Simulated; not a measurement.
SbAs: the effect of strain

Crystal: SbAs.

```
Sb As
1.0
     1.95141    1.12664    3.71659
    -1.95141    1.12664    3.71659
     0.00000   -2.25329    3.71659
Sb As
1 1
Direct
  0.77090 0.77090 0.77090
  0.22910 0.22910 0.22910
```

The cell is a database's computed one.

The cell isn't the ideal one: strained by -4 %.

Alike in all runs:

| Quantity | Value |
| --- | --- |
| Program | unnamed code |
| Task | relaxation of the atoms |
| Functional | PBE |
| Potentials or basis | built-in PAW |
| Cutoff | 420 eV (not typed: the program's choice for these potentials) |
| k mesh | 8 × 8 × 8 |
| Occupations | fermi-dirac, width 0.05 eV |
| Spin | no spin polarisation |

Each run relaxes the cell or the atoms first.

Q: One run gave: pressure 2.9 GPa. Which strain did it use?
A. -0.04
B. -0.02
C. -0.01

A: B.

| strain | pressure (GPa) |
| --- | --- |
| -0.04 | 5.1 |
| -0.02 | 2.9 |
| -0.01 | 1.7 |

Caveats: the thresholds are loose for stress.

Cost: 3 timed runs behind this (PBE relaxation; inputs of 2 atoms) took 15 to 18 s of wall time each, on 2 threads of Arm Neoverse V1. The hosts were shared, so the times are rough. The program was a development build.
